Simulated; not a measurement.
# TiTc: a sweep of one setting

```xyz
2
Lattice="3.1100 0.0000 0.0000 0.0000 3.1100 0.0000 0.0000 0.0000 3.1100" Properties=species:S:1:pos:R:3 pbc="T T T"
Ti    1.5550    1.5550    1.5550
Tc    0.0000    0.0000    0.0000
```

Atoms are numbered in the order listed.

The cell is COD entry 1527274, as deposited and not checked against the literature; nothing was relaxed.

Spin polarisation is left out, and whether a magnetic state lies lower isn't shown here.

These are results of DFT, PBE, all-electron LAPW, scalar-relativistic, not measurements.

Sampling and basis: a Γ-centred 12×12×12 k mesh, Fermi–Dirac smearing of 0.08 eV, basis error target 0.25 meV/atom, no spin polarisation. One setting is then changed at a time.

```tsv
k mesh	free energy less the base's (meV/atom)	P (GPa)	cutoff chosen (eV)
12×12×12 (base)	0.0	-1.01	299
4×4×4	?	?	299
6×6×6	-8.9	-0.96	299
9×9×9	-2.2	-1.08	299
17×17×17	2.0	-0.99	299
```

Question: Give the missing entry: row "4×4×4", column "free energy less the base's (meV/atom)".

Answer: -19.7.

Question: Fill in "P (GPa)" for the row "4×4×4".

Answer: -1.82.

Timing: 5 timed runs behind this (inputs of 2 atoms) took 6.4 to 61 s of wall time each (median 16 s), on one thread (processor not recorded). The program was a development build.
